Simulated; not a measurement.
**ZnO: element swaps in one structure**

Aim: put other elements on the sites of ZnO (O → S; O → S, Zn → Cd), relax each crystal within the symmetry of the start, and see how size, gap and stability follow.

Method: DFT PBE, scalar-relativistic, plane waves, PAW.

1 further run of the same task is left out (set aside as unsound or not needed).

## 1. The structure to begin with

The structure is hexagonal, space group P6_3mc (No. 186). The conventional cell has a = 3.279 Å, b = 3.279 Å, c = 5.293 Å, α = 90.00°, β = 90.00°, γ = 120.00°. Zn (site symmetry 3m) has 4 O at 2.00 to 2.01 Å as nearest neighbours. O (site symmetry 3m) has 4 Zn at 2.00 to 2.01 Å as nearest neighbours.

As a file:

```xyz
4
Lattice="3.2794 0.0000 0.0000 -1.6397 2.8400 0.0000 0.0000 0.0000 5.2932" Properties=species:S:1:pos:R:3 pbc="T T T"
Zn    1.6397    0.9467    2.6498
Zn    0.0000    1.8934    0.0032
O     1.6397    0.9467    4.6565
O     0.0000    1.8934    2.0099
```

It goes back to an entry of the Materials Project.

It is the result of an earlier relaxation at this level (volume 12.32 Å³/atom; gap on the mesh: 0.74 eV).

## 2. The substitution O → S

ZnS starts from the relaxed positions of ZnO, with all lengths scaled by 1.129, a guess from tabulated radii.

## 3. Quick check of gap, pressure and forces (ZnS)

input.yaml reads:

```yaml
crystal:
  lattice:
    - [3.7026735072, 0.0, 0.0]
    - [-1.8513367536, 3.2066093192, 0.0]
    - [0.0, 0.0, 5.9764498191]
  atoms:
    - { symbol: Zn, position: [0.6666666667, 0.3333333333, 0.5006044111] }
    - { symbol: Zn, position: [0.3333333333, 0.6666666667, 0.0006044111] }
    - { symbol: S, position: [0.6666666667, 0.3333333333, 0.8797055889] }
    - { symbol: S, position: [0.3333333333, 0.6666666667, 0.3797055889] }
basis:
  ecutwfc: 420
kpoints:
  mp_grid: { grid: [6, 6, 4] }
hamiltonian:
  xc: pbe
scf:
  occupations: { method: gaussian, width: 0.1 }
output:
  forces: true
  stress: true
  eigenvalues: true
```

Command:

```sh
> dft run input.yaml --threads 1 --pin off --max-ram 2560MiB --backend cpu --events-out ev --progress --plain --runs-dir out
```

Further runs follow: rough relaxation on the coarse mesh (ZnS); relaxing cell and atoms (ZnS); band edges over the zone (ZnS); probe: one point at the start (CdS); coarse relaxation (CdS); the relaxation (CdS); the gap over the whole zone (CdS).

Q: Predict the outcome of this session. Wanted: O → S; O → S, Zn → Cd.

As calculated:

| quantity | value |
| --- | --- |
| O → S (ZnS) | 20.18 Å³/atom, gap 2.08 eV, ΔH_f -0.82 eV/atom |
| O → S, Zn → Cd (CdS) | 26.08 Å³/atom, gap 1.11 eV, ΔH_f -0.66 eV/atom |

What this shows: The volume per atom runs from +63.7 % (ZnS) to +111.6 % (CdS) against the relaxed parent. All keep a gap; it moves most in ZnS, from 0.74 to 2.08 eV. ZnO has the lowest formation energy in this structure (-1.42 eV/atom). A negative value alone does not show stability: other structures and competing compounds were not computed. Measured lattice constant c of ZnS: 6.2576 Å (300 K; a printed reference work, data compilation). This calculation gives 6.304 Å (+0.7 %). The calculation is for a static lattice.

**Sources of the measured values.**

From a printed reference work, data compilation, for a bulk crystal of ZnS at 300 K: lattice constant c 6.2576 Å.

Timing: 9 of the runs behind this (inputs of 4 atoms) took 1.9 to 17 s of wall time each (median 7.8 s), on one thread of Intel Xeon Platinum 8488C (Sapphire Rapids). Among them: PBE single point (2 runs), 1.9 to 2.5 s each; PBE cell relaxation (4 runs), 7.3 to 17 s each. Each time covers all that its run computed. The hosts were shared with other jobs. The program was a development build.
